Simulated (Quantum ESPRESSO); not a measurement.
# PrO2 under changes of volume

One of the cells (12.984 Å³/atom); the others are scaled copies at fixed shape and fractional positions:

```
Pr O
1.0
     0.00000    2.69050    2.69050
     2.69050    0.00000    2.69050
     2.69050    2.69050    0.00000
Pr O
1 2
Direct
  0.00000 0.00000 0.00000
  0.75000 0.75000 0.75000
  0.25000 0.25000 0.25000
```

```yaml
Program: Quantum ESPRESSO 7.5
Functional: rev-vdW-DF2
Potentials_or_basis: SSSP 1.3 efficiency PBE
Cutoff: 748 eV
Density_cutoff: 5987 eV
k_mesh: 6 × 6 × 6
Occupations: fermi-dirac, width 0.05 eV
Spin: collinear spin, ferromagnetic start
Starting_moments: "[2.0, 0.0, 0.0] μB"
```

```tsv
volume (Å³/atom)	energy over the lowest point (meV/atom)	pressure (GPa)
12.205	55.66	17.8
12.465	30.97	12.8
12.724	?	?
12.984	3.90	4.2
13.244	0.00	0.6
13.503	1.66	-2.7
13.763	8.33	-5.6
```

**Question.** What does the run at 12.724 Å³/atom give?

**Answer.** Energy over the lowest point 13.96 meV/atom; pressure 8.2 GPa.

Worked out: A Birch-Murnaghan fit of order 3 (a polynomial in V^(-2/3)) to the other rows has its minimum at 13.29 Å³/atom with B0 = V·E''(V) = 172 GPa and B' = 4.4. It gives 14.02 meV/atom at 12.724 Å³/atom, against the run's 13.96, and -dE/dV = 8.3 GPa, against 8.2.

Energies are extrapolated to zero smearing.

Caveats: the potentials were made for another functional, which shifts forces and pressure; the magnetic or orbital state may not be the lowest; without U or exact exchange the f levels are misplaced, which can close gaps and shift moments and volumes.

Time and hardware: 7 timed runs behind this (rev-vdW-DF2 single point; inputs of 3 atoms) took 3 to 4 min of wall time each (median 3.4 min), on one thread of Arm Neoverse V1. Launch command: `OMP_NUM_THREADS=1 pw.x -in pw.in > pw.out`. The hosts were shared, so the times are rough.
